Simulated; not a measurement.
Runs of the program on TaCuN2. The structure is trigonal, space group R-3m (No. 166). The conventional cell has a = 3.136 Å, b = 3.136 Å, c = 17.438 Å, α = 90.00°, β = 90.00°, γ = 120.00°. Around Ta (site symmetry -3m) lie 6 N at 1.99 Å. Cu (site symmetry -3m) is surrounded by 2 N at 2.08 Å. Around N (site symmetry 3m) lie 3 Ta at 1.99 Å and 1 Cu at 2.08 Å.

```tsv
level	cutoff (eV)	gap on the mesh (eV)	pressure (GPa)	largest force (eV/Å)
LDA	415	0.92	12.3	6.28
PBE	415	(c)	24.1	(b)
PBEsol	414	0.94	(a)	6.38
r2SCAN	415	1.32	(d)	6.69
```

Alike in all rows: task band structure; potentials or basis all-electron LAPW, scalar-relativistic; no spin polarisation; cell as given; k mesh 10 × 10 × 10; smearing fermi-dirac 0.05 eV; basis error allowed 0.002 eV/atom.

Estimate the missing entries.

(a) 17.3; (b) 6.55; (c) 1.01; (d) 20.7.

Caveats: spin-orbit coupling is left out, which moves the levels of the heavy elements; forces of over 1 eV/Å show positions far from the minimum, so gaps and moduli don't describe the material at rest.

A k mesh can miss the band edges, and the runs leave out spin-orbit coupling on Ta.

Wall times with 4 atoms in the input: PBEsol band structure, 35 s; PBE band structure, 40 s; LDA band structure, 44 s; r2SCAN band structure, 45 s. They ran on 2 threads of Intel Xeon 6975P-C (Granite Rapids). Each time covers all that its run computed. The hosts were shared, so the times are rough. The program was a development build.
